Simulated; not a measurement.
Input file:

```yaml
crystal:
  lattice:
    - [3.5069937271, 0.0, 0.0]
    - [-1.7534968635, 3.0371456586, 0.0]
    - [0.0, 0.0, 34.36138065]
  atoms:
    - { symbol: Ti, position: [0.6666666667, 0.3333333333, 0.0521666667] }
    - { symbol: B, position: [0.3333333333, 0.6666666667, 0.0313333333] }
    - { symbol: Ti, position: [0.0, 1.0, 0.1355] }
    - { symbol: B, position: [0.6666666667, 0.3333333333, 0.1146666667] }
    - { symbol: Ti, position: [0.6666666667, 0.3333333333, 0.3021666667] }
    - { symbol: B, position: [1.0, 1.0, 0.198] }
    - { symbol: Ti, position: [0.3333333333, 0.6666666667, 0.2188333333] }
    - { symbol: B, position: [0.3333333333, 0.6666666667, 0.2813333333] }
    - { symbol: Ti, position: [1.0, 1.0, 0.3855] }
    - { symbol: B, position: [0.6666666667, 0.3333333333, 0.3646666667] }
    - { symbol: B, position: [1.0, 1.0, 0.448] }
    - { symbol: Ti, position: [0.3333333333, 0.6666666667, 0.4688333333] }
    - { symbol: Ti, position: [0.6666666667, 0.3333333333, 0.9478333333] }
    - { symbol: B, position: [0.3333333333, 0.6666666667, 0.9686666667] }
    - { symbol: Ti, position: [0.0, 1.0, 0.8645] }
    - { symbol: B, position: [0.6666666667, 0.3333333333, 0.8853333333] }
    - { symbol: Ti, position: [0.6666666667, 0.3333333333, 0.6978333333] }
    - { symbol: B, position: [1.0, 1.0, 0.802] }
    - { symbol: Ti, position: [0.3333333333, 0.6666666667, 0.7811666667] }
    - { symbol: B, position: [0.3333333333, 0.6666666667, 0.7186666667] }
    - { symbol: Ti, position: [1.0, 1.0, 0.6145] }
    - { symbol: B, position: [0.6666666667, 0.3333333333, 0.6353333333] }
    - { symbol: B, position: [1.0, 1.0, 0.552] }
    - { symbol: Ti, position: [0.3333333333, 0.6666666667, 0.5311666667] }
basis:
  ecutwfc: 420
kpoints:
  mp_grid: { grid: [12, 12, 1] }
hamiltonian:
  xc: pbe
scf:
  occupations: { method: gaussian, width: 0.1 }
output:
  forces: true
  stress: true
  eigenvalues: true
  populations: true
  write_density: true
  write_potential: true
  elf: true
  volumetric_format: npy
relax:
  adjacent_minimum: "off"
  f_tol: 0.02
  max_steps: 60
  cell: { fix: [a, b, alpha, beta, gamma], stress_tol: 0.1 }
```

Launched with
```bash
dft run input.yaml --threads 2 --pin off --max-ram 5120MiB --backend cpu --events-out ev --progress --plain --runs-dir out
```

Level of theory: DFT PBE, scalar-relativistic, plane waves, PAW.

Part of what the program printed, abridged (iterations and final results):

```
SCF iter   1: F=—  HF=-31847.513867 eV  |F-HF|=—  |Δ(HF+E_count)|=         —  Δρ=9.14e-3  dr2=5.90e0  ethr=1.77e-3  ⟨swp⟩=5.4  Hψ=8315  notcnv=0
SCF iter   2: F=—  HF=-31847.437042 eV  |F-HF|=—  |Δ(HF+E_count)|=   7.68e-2  Δρ=4.95e-3  dr2=2.09e0  ethr=1.77e-3  ⟨swp⟩=1.0  Hψ=2508  notcnv=0  defer=1
SCF iter   3: F=—  HF=-31847.398125 eV  |F-HF|=—  |Δ(HF+E_count)|=   3.89e-2  Δρ=1.06e-3  dr2=2.10e-2  ethr=1.16e-3  ⟨swp⟩=1.0  Hψ=1933  notcnv=0  defer=1
SCF iter   4: F=—  HF=-31847.396735 eV  |F-HF|=—  |Δ(HF+E_count)|=   1.39e-3  Δρ=5.66e-4  dr2=3.77e-3  ethr=1.17e-5  ⟨swp⟩=2.0  Hψ=2324  notcnv=0  defer=2
SCF iter   5: F=—  HF=-31847.396406 eV  |F-HF|=—  |Δ(HF+E_count)|=   3.29e-4  Δρ=1.98e-4  dr2=2.91e-4  ethr=2.09e-6  ⟨swp⟩=2.0  Hψ=2568  notcnv=0  defer=2
SCF iter   6: F=—  HF=-31847.396395 eV  |F-HF|=—  |Δ(HF+E_count)|=   1.06e-5  Δρ=8.12e-5  dr2=5.77e-5  ethr=1.62e-7  ⟨swp⟩=2.0  Hψ=2744  notcnv=0  defer=2
SCF iter   7: F=—  HF=-31847.396684 eV  |F-HF|=—  |Δ(HF+E_count)|=   2.89e-4  Δρ=3.41e-5  dr2=1.55e-5  ethr=3.21e-8  ⟨swp⟩=2.0  Hψ=2963  notcnv=0  defer=39
SCF iter   8: F=—  HF=-31847.396684 eV  |F-HF|=—  |Δ(HF+E_count)|=   3.10e-7  Δρ=1.21e-5  dr2=2.31e-6  ethr=8.61e-9  ⟨swp⟩=1.3  Hψ=1945  notcnv=0  defer=39
SCF iter   9: F=—  HF=-31847.396685 eV  |F-HF|=—  |Δ(HF+E_count)|=   1.45e-7  Δρ=6.09e-6  dr2=2.29e-7  ethr=1.28e-9  ⟨swp⟩=2.0  Hψ=2300  notcnv=0  defer=39
SCF iter  10: F=—  HF=-31847.396685 eV  |F-HF|=—  |Δ(HF+E_count)|=   1.67e-8  Δρ=2.54e-6  dr2=1.26e-7  ethr=5.56e-11  ⟨swp⟩=14.0  Hψ=13583  notcnv=0
SCF iter  11: F=-31847.396684 eV  HF=-31847.396685 eV  |F-HF|=5.50e-8  |Δ(HF+E_count)|=   1.78e-9  Δρ=1.18e-6  dr2=5.75e-8  ethr=5.56e-11  ⟨swp⟩=7.0  Hψ=10422  notcnv=0
SCF 1 converged in 11 iterations: F = -31847.396684 eV  dr2 = 5.75e-8
relax step   1: F+E_penalty+E_count = -31847.39668449 eV  Δ(F+E_penalty+E_count) = +0.000e0 eV  max|allowed force component| = 3.720e0 eV/Å  Δτ_max = 0.0000 Å  P = -0.172 GPa  Ω = 365.992 Å³  fix = [a, b, alpha, beta, gamma]  reactions: a -0.612, b -0.612 GPa (11 SCF iters, dr2 threshold 1.00e-7 eV, accepted)
Crystal: 24 atoms, lattice volume = 364.316 Å³
Initial density: handed on by an earlier stage of this run
Initial wavefunctions: those handed on with the density
SCF iter   1: F=—  HF=-31849.862358 eV  |F-HF|=—  |Δ(HF+E_count)|=         —  Δρ=2.67e-2  dr2=1.28e1  ethr=3.10e-3  ⟨swp⟩=12.0  Hψ=8739  notcnv=0
SCF iter   2: F=—  HF=-31849.278522 eV  |F-HF|=—  |Δ(HF+E_count)|=   5.84e-1  Δρ=8.72e-3  dr2=3.45e0  ethr=3.10e-3  ⟨swp⟩=2.1  Hψ=2999  notcnv=0  defer=177
SCF iter   3: F=—  HF=-31849.189712 eV  |F-HF|=—  |Δ(HF+E_count)|=   8.88e-2  Δρ=3.57e-3  dr2=5.27e-1  ethr=1.92e-3  ⟨swp⟩=1.2  Hψ=1954  notcnv=0  defer=211
SCF iter   4: F=—  HF=-31849.172446 eV  |F-HF|=—  |Δ(HF+E_count)|=   1.73e-2  Δρ=1.02e-3  dr2=2.55e-2  ethr=2.93e-4  ⟨swp⟩=1.8  Hψ=2691  notcnv=0  defer=227
SCF iter   5: F=—  HF=-31849.171483 eV  |F-HF|=—  |Δ(HF+E_count)|=   9.63e-4  Δρ=3.75e-4  dr2=2.26e-3  ethr=1.42e-5  ⟨swp⟩=2.0  Hψ=2531  notcnv=0  defer=227
SCF iter   6: F=—  HF=-31849.171703 eV  |F-HF|=—  |Δ(HF+E_count)|=   2.20e-4  Δρ=1.52e-4  dr2=9.90e-4  ethr=1.25e-6  ⟨swp⟩=2.0  Hψ=2324  notcnv=0  defer=223
SCF iter   7: F=—  HF=-31849.171696 eV  |F-HF|=—  |Δ(HF+E_count)|=   7.59e-6  Δρ=9.89e-5  dr2=3.69e-4  ethr=5.50e-7  ⟨swp⟩=1.0  Hψ=1918  notcnv=0  defer=223
SCF iter   8: F=—  HF=-31849.171692 eV  |F-HF|=—  |Δ(HF+E_count)|=   4.14e-6  Δρ=3.54e-5  dr2=3.81e-5  ethr=2.05e-7  ⟨swp⟩=1.0  Hψ=1918  notcnv=0  defer=223
SCF iter   9: F=—  HF=-31849.171691 eV  |F-HF|=—  |Δ(HF+E_count)|=   6.09e-7  Δρ=1.53e-5  dr2=1.06e-5  ethr=2.12e-8  ⟨swp⟩=1.3  Hψ=1957  notcnv=0  defer=223
SCF iter  10: F=-31849.171691 eV  HF=-31849.171691 eV  |F-HF|=1.70e-7  |Δ(HF+E_count)|=   8.71e-8  Δρ=6.33e-6  dr2=2.14e-7  ethr=1.33e-9  ⟨swp⟩=18.4  Hψ=15604  notcnv=0
SCF 2 converged in 10 iterations: F = -31849.171691 eV  dr2 = 2.14e-7
relax step   2: F+E_penalty+E_count = -31849.17169090 eV  Δ(F+E_penalty+E_count) = -1.775e0 eV  max|allowed force component| = 2.995e0 eV/Å  Δτ_max = 0.1984 Å  P = -0.213 GPa  Ω = 364.316 Å³  energy of the carried Pulay correction = +7.633e-4 eV  fix = [a, b, alpha, beta, gamma]  reactions: a -0.739, b -0.739 GPa (10 SCF iters, dr2 threshold 2.40e-6 eV, accepted)
Crystal: 24 atoms, lattice volume = 364.625 Å³
SCF iter   1: F=—  HF=-31850.977917 eV  |F-HF|=—  |Δ(HF+E_count)|=         —  Δρ=3.99e-2  dr2=3.37e1  ethr=3.10e-3  ⟨swp⟩=12.3  Hψ=9043  notcnv=0
SCF iter   2: F=—  HF=-31849.653457 eV  |F-HF|=—  |Δ(HF+E_count)|=    1.32e0  Δρ=1.23e-2  dr2=1.70e0  ethr=3.10e-3  ⟨swp⟩=2.0  Hψ=3458  notcnv=0  defer=224
SCF iter   3: F=—  HF=-31849.472995 eV  |F-HF|=—  |Δ(HF+E_count)|=   1.80e-1  Δρ=4.98e-3  dr2=3.45e-1  ethr=9.46e-4  ⟨swp⟩=2.1  Hψ=2922  notcnv=0  defer=245
SCF iter   4: F=—  HF=-31849.454581 eV  |F-HF|=—  |Δ(HF+E_count)|=   1.84e-2  Δρ=1.44e-3  dr2=2.44e-2  ethr=1.91e-4  ⟨swp⟩=2.0  Hψ=2856  notcnv=0  defer=245
SCF iter   5: F=—  HF=-31849.452225 eV  |F-HF|=—  |Δ(HF+E_count)|=   2.36e-3  Δρ=4.32e-4  dr2=4.91e-3  ethr=1.36e-5  ⟨swp⟩=2.1  Hψ=2876  notcnv=0  defer=229
SCF iter   6: F=—  HF=-31849.452056 eV  |F-HF|=—  |Δ(HF+E_count)|=   1.69e-4  Δρ=2.19e-4  dr2=2.94e-4  ethr=2.73e-6  ⟨swp⟩=1.9  Hψ=2398  notcnv=0  defer=227
SCF iter   7: F=—  HF=-31849.452328 eV  |F-HF|=—  |Δ(HF+E_count)|=   2.72e-4  Δρ=7.92e-5  dr2=5.86e-5  ethr=1.63e-7  ⟨swp⟩=2.0  Hψ=2731  notcnv=0  defer=227
SCF iter   8: F=—  HF=-31849.452326 eV  |F-HF|=—  |Δ(HF+E_count)|=   2.16e-6  Δρ=3.92e-5  dr2=1.81e-5  ethr=3.25e-8  ⟨swp⟩=2.0  Hψ=2521  notcnv=0  defer=227
SCF iter   9: F=-31849.452324 eV  HF=-31849.452325 eV  |F-HF|=5.74e-7  |Δ(HF+E_count)|=   1.09e-6  Δρ=8.76e-6  dr2=8.28e-7  ethr=1.33e-9  ⟨swp⟩=19.2  Hψ=17026  notcnv=0
SCF 3 converged in 9 iterations: F = -31849.452324 eV  dr2 = 8.28e-7
relax step   3: F+E_penalty+E_count = -31849.45232418 eV  Δ(F+E_penalty+E_count) = -2.806e-1 eV  max|allowed force component| = 7.709e0 eV/Å  Δτ_max = 0.1950 Å  P = +1.295 GPa  Ω = 364.625 Å³  energy of the carried Pulay correction = +6.224e-4 eV  fix = [a, b, alpha, beta, gamma]  reactions: a -0.575, b -0.575 GPa (9 SCF iters, dr2 threshold 2.40e-6 eV, accepted)
Crystal: 24 atoms, lattice volume = 368.577 Å³
Basis set: ecut = 420 eV, 7153 PW (Γ), exchange–correlation on 48×48×480 points (8 copies of the dense FFT grid, shifted against one another)
SCF iter   1: F=—  HF=-31851.751658 eV  |F-HF|=—  |Δ(HF+E_count)|=         —  Δρ=3.74e-2  dr2=1.28e2  ethr=3.10e-3  ⟨swp⟩=12.1  Hψ=9871  notcnv=0
SCF iter   2: F=—  HF=-31850.666110 eV  |F-HF|=—  |Δ(HF+E_count)|=    1.09e0  Δρ=1.42e-2  dr2=2.41e1  ethr=3.10e-3  ⟨swp⟩=2.3  Hψ=3055  notcnv=0  defer=244
   ...
SCF iter   5: F=—  HF=-31850.561001 eV  |F-HF|=—  |Δ(HF+E_count)|=   2.37e-4  Δρ=6.57e-5  dr2=2.96e-5  ethr=1.15e-7  ⟨swp⟩=2.0  Hψ=2882  notcnv=0
SCF iter   6: F=—  HF=-31850.561002 eV  |F-HF|=—  |Δ(HF+E_count)|=   6.30e-7  Δρ=2.66e-5  dr2=5.11e-6  ethr=1.65e-8  ⟨swp⟩=2.0  Hψ=2841  notcnv=0
SCF iter   7: F=-31850.561001 eV  HF=-31850.561002 eV  |F-HF|=9.98e-7  |Δ(HF+E_count)|=   3.19e-7  Δρ=1.07e-5  dr2=1.40e-6  ethr=1.33e-9  ⟨swp⟩=18.0  Hψ=17521  notcnv=0
SCF 7 converged in 7 iterations: F = -31850.561001 eV  dr2 = 1.40e-6
relax step   7: F+E_penalty+E_count = -31850.56100115 eV  Δ(F+E_penalty+E_count) = -1.034e-2 eV  max|allowed force component| = 2.420e-2 eV/Å  Δτ_max = 0.0354 Å  P = +0.250 GPa  Ω = 372.869 Å³  energy of the carried Pulay correction = -3.097e-3 eV  fix = [a, b, alpha, beta, gamma]  reactions: a +0.371, b +0.371 GPa (7 SCF iters, dr2 threshold 2.40e-6 eV, accepted)
Crystal: 24 atoms, lattice volume = 373.182 Å³
Basis set: ecut = 420 eV, 7263 PW (Γ), exchange–correlation on 48×48×480 points (8 copies of the dense FFT grid, shifted against one another)
SCF iter   1: F=—  HF=-31850.561501 eV  |F-HF|=—  |Δ(HF+E_count)|=         —  Δρ=8.57e-4  dr2=5.41e-2  ethr=3.02e-5  ⟨swp⟩=1.0  Hψ=8435  notcnv=0
SCF iter   2: F=—  HF=-31850.560964 eV  |F-HF|=—  |Δ(HF+E_count)|=   5.37e-4  Δρ=4.27e-4  dr2=1.82e-2  ethr=3.01e-5  ⟨swp⟩=1.0  Hψ=2166  notcnv=0
SCF iter   3: F=—  HF=-31850.560749 eV  |F-HF|=—  |Δ(HF+E_count)|=   2.15e-4  Δρ=6.85e-5  dr2=2.21e-4  ethr=1.01e-5  ⟨swp⟩=1.0  Hψ=2166  notcnv=0
SCF iter   4: F=—  HF=-31850.560747 eV  |F-HF|=—  |Δ(HF+E_count)|=   2.40e-6  Δρ=3.59e-5  dr2=1.29e-5  ethr=1.23e-7  ⟨swp⟩=1.9  Hψ=2343  notcnv=0
SCF iter   5: F=—  HF=-31850.560990 eV  |F-HF|=—  |Δ(HF+E_count)|=   2.43e-4  Δρ=1.04e-5  dr2=2.26e-6  ethr=7.14e-9  ⟨swp⟩=2.0  Hψ=2799  notcnv=0
SCF iter   6: F=—  HF=-31850.560990 eV  |F-HF|=—  |Δ(HF+E_count)|=   6.17e-8  Δρ=4.48e-6  dr2=3.33e-7  ethr=1.25e-9  ⟨swp⟩=1.6  Hψ=2241  notcnv=0
SCF iter   7: F=—  HF=-31850.560990 eV  |F-HF|=—  |Δ(HF+E_count)|=   1.04e-8  Δρ=2.08e-6  dr2=4.89e-8  ethr=1.85e-10  ⟨swp⟩=2.0  Hψ=2599  notcnv=0
SCF iter   8: F=-31850.560990 eV  HF=-31850.560990 eV  |F-HF|=4.25e-9  |Δ(HF+E_count)|=   1.08e-9  Δρ=8.84e-7  dr2=6.65e-9  ethr=2.03e-11  ⟨swp⟩=12.6  Hψ=11943  notcnv=0
SCF 8 converged in 8 iterations: F = -31850.560990 eV  dr2 = 6.65e-9
relax step   8: F+E_penalty+E_count = -31850.56098972 eV  Δ(F+E_penalty+E_count) = +1.142e-5 eV  max|allowed force component| = 1.754e-2 eV/Å  Δτ_max = 0.0062 Å  P = +0.173 GPa  Ω = 373.182 Å³  energy of the carried Pulay correction = -3.236e-3 eV  fix = [a, b, alpha, beta, gamma]  reactions: a +0.263, b +0.263 GPa (8 SCF iters, dr2 threshold 3.66e-8 eV, accepted)
Initial wavefunctions: pseudopotential atomic-orbital guess (no wavefunctions were taken with the density)
SCF iter   1: F=—  HF=-31850.563868 eV  |F-HF|=—  |Δ(HF+E_count)|=         —  Δρ=1.47e-4  dr2=2.89e-6  ethr=3.08e-7  ⟨swp⟩=3.4  Hψ=13350  notcnv=0
SCF iter   2: F=—  HF=-31850.564583 eV  |F-HF|=—  |Δ(HF+E_count)|=   7.16e-4  Δρ=7.47e-5  dr2=5.72e-7  ethr=1.60e-9  ⟨swp⟩=2.0  Hψ=2786  notcnv=0
SCF iter   3: F=—  HF=-31850.564738 eV  |F-HF|=—  |Δ(HF+E_count)|=   1.55e-4  Δρ=7.59e-6  dr2=2.09e-8  ethr=3.18e-10  ⟨swp⟩=2.0  Hψ=2974  notcnv=0
SCF iter   4: F=—  HF=-31850.564739 eV  |F-HF|=—  |Δ(HF+E_count)|=   1.43e-6  Δρ=5.98e-7  dr2=1.52e-9  ethr=1.16e-11  ⟨swp⟩=2.3  Hψ=3823  notcnv=0
SCF iter   5: F=-31850.564739 eV  HF=-31850.564739 eV  |F-HF|=1.38e-10  |Δ(HF+E_count)|=  7.79e-10  Δρ=2.56e-7  dr2=3.37e-10  ethr=1.00e-12  ⟨swp⟩=2.0  Hψ=2687  notcnv=0
SCF iter   6: F=-31850.564739 eV  HF=-31850.564739 eV  |F-HF|=7.28e-12  |Δ(HF+E_count)|=  2.76e-10  Δρ=7.08e-8  dr2=3.82e-11  ethr=1.00e-12  ⟨swp⟩=6.6  Hψ=9644  notcnv=0
SCF 9 converged in 6 iterations: F = -31850.564739 eV  dr2 = 3.82e-11
SCF converged after 6 iterations
Free energy (F): -31850.564739 eV
Harris-Foulkes:  -31850.564739 eV  (|F-HF|=7.28e-12)
Internal energy: -31850.458045 eV  (E = F + TS)
E sigma→0 (E₀):  -31850.511392 eV
Entropy (-TS):   -0.106694 eV (-4.446 meV/atom)
Fermi energy:    8.104285 eV
--- Per-component energies (eV) ---
  E_band       = -2444.728413
  E_kinetic    = 3808.646732
  E_local      = -13555.184210  (includes V_loc(G=0)·N_el)
  E_nonlocal   = 259.444819
  E_hartree    = 5509.912859
  E_xc         = -1535.245666
  E_vxc        = -1893.731739  (∫ρ·V_xc dr)
  E_paw        = -13515.124412  (= ΣΔE_a)
  E_vpaw       = -2083.731125  (= ΣTr[D̂ρ^β])
  E_aug_tail   = 0.001412  (compensation charges beyond the density's cutoff)
  E_ewald      = -12822.909578
  E_smearing   = -0.106694  (= −TS)
--- Forces (eV/Å), atoms counted from 1 ---
  atom   1  Ti     0.00000000     0.00000000    -0.00700490
  atom   2  B      0.00000000     0.00000000    -0.00597600
  atom   3  Ti     0.00000000     0.00000000    -0.00602990
  atom   4  B      0.00000000     0.00000000     0.01734633
  atom   5  Ti     0.00000000     0.00000000     0.00413548
  atom   6  B      0.00000000     0.00000000     0.00480941
  atom   7  Ti     0.00000000     0.00000000    -0.00285228
  atom   8  B      0.00000000     0.00000000    -0.01187854
  atom   9  Ti     0.00000000     0.00000000    -0.00426338
  atom  10  B      0.00000000     0.00000000     0.00570525
  atom  11  B      0.00000000     0.00000000     0.00250992
  atom  12  Ti     0.00000000     0.00000000     0.00208845
  atom  13  Ti     0.00000000     0.00000000     0.00700490
  atom  14  B      0.00000000     0.00000000     0.00597600
  atom  15  Ti     0.00000000     0.00000000     0.00602990
  atom  16  B      0.00000000     0.00000000    -0.01734633
  atom  17  Ti     0.00000000     0.00000000    -0.00413548
  atom  18  B      0.00000000     0.00000000    -0.00480941
  atom  19  Ti     0.00000000     0.00000000     0.00285228
  atom  20  B      0.00000000     0.00000000     0.01187854
  atom  21  Ti     0.00000000     0.00000000     0.00426338
  atom  22  B      0.00000000     0.00000000    -0.00570525
  atom  23  B      0.00000000     0.00000000    -0.00250992
  atom  24  Ti     0.00000000     0.00000000    -0.00208845
--- Stress (GPa, compression-positive) ---
        0.268125       0.000000       0.000000
        0.000000       0.268125       0.000000
        0.000000       0.000000       0.017177
  P = ⅓ Tr σ = 0.1845 GPa (1.845 kbar)
--- Band table (eV; the first three rows and the last of 19) ---
  k-point 0: bands = ["-48.5359", "-48.5335", "-48.4821", "-48.4808", "-48.0469", "-48.0469", "-48.0291", "-48.0291", "-48.0175", "-48.0175", "-47.9975", "-47.9975", "-24.9960", "-24.9772", "-24.8254", "-24.7910", "-24.7516", "-24.7516", "-24.7485", "-24.7485", "-24.6196", "-24.6196", "-24.6183", "-24.6183", "-24.3742", "-24.3742", "-24.3356", "-24.3355", "-24.2959", "-24.2959", "-24.2959", "-24.2959", "-24.2940", "-24.2939", "-24.2725", "-24.2725", "-24.2725", "-24.2725", "-24.2676", "-24.2676", "-24.2552", "-24.2552", "-24.2552", "-24.2552", "-24.2389", "-24.2389", "-24.2389", "-24.2389", "-0.7854", "0.4383", "0.4503", "0.7620", "0.7622", "1.2725", "1.2863", "1.8454", "1.8608", "2.3787", " ...
  k-point 1: bands = ["-48.5354", "-48.5330", "-48.4815", "-48.4803", "-48.0464", "-48.0464", "-48.0285", "-48.0285", "-48.0170", "-48.0170", "-47.9970", "-47.9970", "-24.9951", "-24.9763", "-24.8245", "-24.7902", "-24.7575", "-24.7542", "-24.7531", "-24.7499", "-24.6265", "-24.6251", "-24.6215", "-24.6201", "-24.3722", "-24.3722", "-24.3352", "-24.3351", "-24.3030", "-24.3030", "-24.2976", "-24.2976", "-24.2940", "-24.2939", "-24.2783", "-24.2783", "-24.2742", "-24.2742", "-24.2686", "-24.2686", "-24.2603", "-24.2603", "-24.2569", "-24.2569", "-24.2449", "-24.2449", "-24.2404", "-24.2404", "-0.7111", "0.5398", "0.5514", "0.8592", "0.8600", "1.3644", "1.3764", "1.9286", "1.9413", "2.4505", " ...
  k-point 2: bands = ["-48.5340", "-48.5316", "-48.4800", "-48.4788", "-48.0448", "-48.0448", "-48.0270", "-48.0270", "-48.0156", "-48.0156", "-47.9956", "-47.9956", "-24.9928", "-24.9741", "-24.8222", "-24.7883", "-24.7734", "-24.7699", "-24.7571", "-24.7538", "-24.6450", "-24.6435", "-24.6264", "-24.6250", "-24.3667", "-24.3667", "-24.3350", "-24.3349", "-24.3202", "-24.3201", "-24.3022", "-24.3022", "-24.2997", "-24.2996", "-24.2914", "-24.2914", "-24.2788", "-24.2788", "-24.2763", "-24.2763", "-24.2690", "-24.2690", "-24.2615", "-24.2615", "-24.2602", "-24.2602", "-24.2446", "-24.2446", "-0.4976", "0.8341", "0.8447", "1.1399", "1.1425", "1.6277", "1.6343", "2.1630", "2.1681", "2.6477", " ...
  k-point 18: bands = ["-48.5273", "-48.5250", "-48.4730", "-48.4718", "-48.0374", "-48.0374", "-48.0195", "-48.0195", "-48.0087", "-48.0087", "-47.9890", "-47.9890", "-24.9814", "-24.9634", "-24.8164", "-24.8122", "-24.8108", "-24.8093", "-24.8051", "-24.7785", "-24.6963", "-24.6945", "-24.6866", "-24.6848", "-24.3677", "-24.3676", "-24.3627", "-24.3627", "-24.3544", "-24.3544", "-24.3451", "-24.3451", "-24.3397", "-24.3397", "-24.3244", "-24.3244", "-24.3235", "-24.3235", "-24.3050", "-24.3050", "-24.2982", "-24.2982", "-24.2930", "-24.2930", "-24.2897", "-24.2897", "-24.2819", "-24.2819", "0.8429", "3.1374", "3.1531", "3.1531", "3.1837", "3.1837", "3.1931", "3.1958", "3.2098", "3.2098", " ...
--- Relaxed structure (8 steps of the walk, 8 accepted, 1 SCFs on fresh bases) ---
  F+E_penalty+E_count = -31850.56473922 eV   max|allowed force component| = 1.735e-2 eV/Å   (the final SCF, on the basis selected at the relaxed cell)
  cell:  # Å, volume = 373.1816 Å³
    - [3.50699372, 0.0, 0.0]
    - [-1.75349686, 3.03714565, 0.0]
    - [0.0, 0.0, 35.03641068]
  atoms:
    - { symbol: Ti, position: [0.66666666, 0.33333333, 0.04904878] }
    - { symbol: B, position: [0.33333333, 0.66666666, 0.02221058] }
    - { symbol: Ti, position: [0.0, 1.0, 0.12984264] }
    - { symbol: B, position: [0.66666666, 0.33333333, 0.10904616] }
    - { symbol: Ti, position: [0.66666666, 0.33333333, 0.29298546] }
    - { symbol: B, position: [1.0, 0.99999999, 0.19134619] }
    - { symbol: Ti, position: [0.33333333, 0.66666666, 0.21162699] }
    - { symbol: B, position: [0.33333333, 0.66666666, 0.27288513] }
    - { symbol: Ti, position: [1.0, 0.99999999, 0.37391391] }
    - { symbol: B, position: [0.66666666, 0.33333333, 0.35460525] }
    - { symbol: B, position: [1.0, 0.99999999, 0.43506476] }
    - { symbol: Ti, position: [0.33333333, 0.66666666, 0.44852238] }
    - { symbol: Ti, position: [0.66666666, 0.33333333, 0.95095121] }
    - { symbol: B, position: [0.33333333, 0.66666666, 0.97778941] }
    - { symbol: Ti, position: [0.0, 1.0, 0.87015735] }
    - { symbol: B, position: [0.66666666, 0.33333333, 0.89095383] }
    - { symbol: Ti, position: [0.66666666, 0.33333333, 0.70701453] }
    - { symbol: B, position: [1.0, 0.99999999, 0.80865380] }
    - { symbol: Ti, position: [0.33333333, 0.66666666, 0.78837300] }
    - { symbol: B, position: [0.33333333, 0.66666666, 0.72711486] }
    - { symbol: Ti, position: [1.0, 0.99999999, 0.62608608] }
    - { symbol: B, position: [0.66666666, 0.33333333, 0.64539474] }
    - { symbol: B, position: [1.0, 0.99999999, 0.56493523] }
    - { symbol: Ti, position: [0.33333333, 0.66666666, 0.55147761] }
--- Löwdin populations: 24 sites ---
  site symbol q [e]
     0     Ti     11.0390
     1      B      3.6684
     2     Ti     11.1479
     3      B      3.8659
     4     Ti     11.1675
     5      B      3.8142
     6     Ti     11.1627
     7      B      3.8129
     8     Ti     11.1645
     9      B      3.8164
    10      B      3.9952
    11     Ti     11.1451
    12     Ti     11.0390
    13      B      3.6684
    14     Ti     11.1479
    15      B      3.8659
    16     Ti     11.1675
    17      B      3.8142
    18     Ti     11.1627
    19      B      3.8129
    20     Ti     11.1645
    21      B      3.8164
    22      B      3.9952
    23     Ti     11.1451
  spilling = 0.002226 (of n_electrons = 180.000000)
```

The relaxation met its thresholds.

Time: 14 min on 2 threads of Arm Neoverse V1, on a shared host, peak memory 1.2 GiB.